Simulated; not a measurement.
The cell is PbHfO₃ (Pm-3m) from a database of computed structures; cell and atoms were relaxed with r2SCAN. Space group Pm-3m (No. 221), cubic; conventional cell a = 4.132 Å, 14.11 Å³ an atom. Hf has 6 O at 2.07 Å; Pb has 12 O at 2.92 Å; O has 2 Hf at 2.07 Å and 4 Pb at 2.92 Å.

```
Hf Pb O
1.0
     4.13199    0.00000    0.00000
     0.00000    4.13199    0.00000
     0.00000    0.00000    4.13199
Hf Pb O
1 1 3
Direct
  0.50000 0.50000 0.50000
  0.00000 0.00000 0.00000
  0.00000 0.50000 0.50000
  0.50000 0.00000 0.50000
  0.50000 0.50000 0.00000
```

The questions ask for values computed with a PAW code on this geometry. Non-magnetic throughout; all numbers are computed.

Given (6×6×6 mesh): r2SCAN gives a direct gap of 2.91 eV at X.

**Question.** Estimate the gap with PBE on 6×6×6.

**Answer.** With PBE the gap is 2.47 eV and direct, at X. The gap differs by -0.44 eV from r2SCAN's.

**Question.** What does PBE+SOC give for the gap (6×6×6 mesh)?

**Answer.** With PBE+SOC the gap is 2.11 eV and direct, at X. Spin-orbit coupling itself accounts for -0.36 eV. The gap differs by -0.80 eV from r2SCAN's.

**Question.** What does HSE06 give for the gap (4×4×4 mesh)?

**Answer.** HSE06 gives a direct gap of 3.50 eV at X. The gap differs by +0.59 eV from r2SCAN's.

**Question.** How does the gap change from r2SCAN to PBE0 (4×4×4)?

**Answer.** PBE0 gives a direct gap of 4.18 eV at X. The gap differs by +1.27 eV from r2SCAN's.

**Question.** What do these levels agree on?

**Answer.** r2SCAN covers 43 % of the step from PBE to HSE06, while HSE06 needs about 13 times r2SCAN's rough cost (on a coarser mesh). For gaps to 0.1 eV, spin-orbit coupling (up to 0.36 eV here) has to be included. All these functionals give a gap of the same kind, direct.

Only the levels marked +SOC include spin-orbit coupling.

The meshes of the hybrids are coarse, so their gaps aren't converged to the digits shown.

Cost: 7 timed runs behind this (inputs of 5 atoms) took 2 to 37 s of wall time each (median 10 s), on 4 threads of Arm Neoverse V1. Of these: PBE band structure, 2 s; r2SCAN single point, 2.9 s; PBE relaxation, 4.1 s; r2SCAN relaxation, 10 s; PBE0 single point, 37 s; HSE06 single point, 37 s. Launch command: `dft run input.yaml --threads 4 --pin off --max-ram 6451MiB --backend cpu --events-out ev --progress --plain --runs-dir out`. Each time covers all that its run computed. The hosts were shared, and the program was a development build.
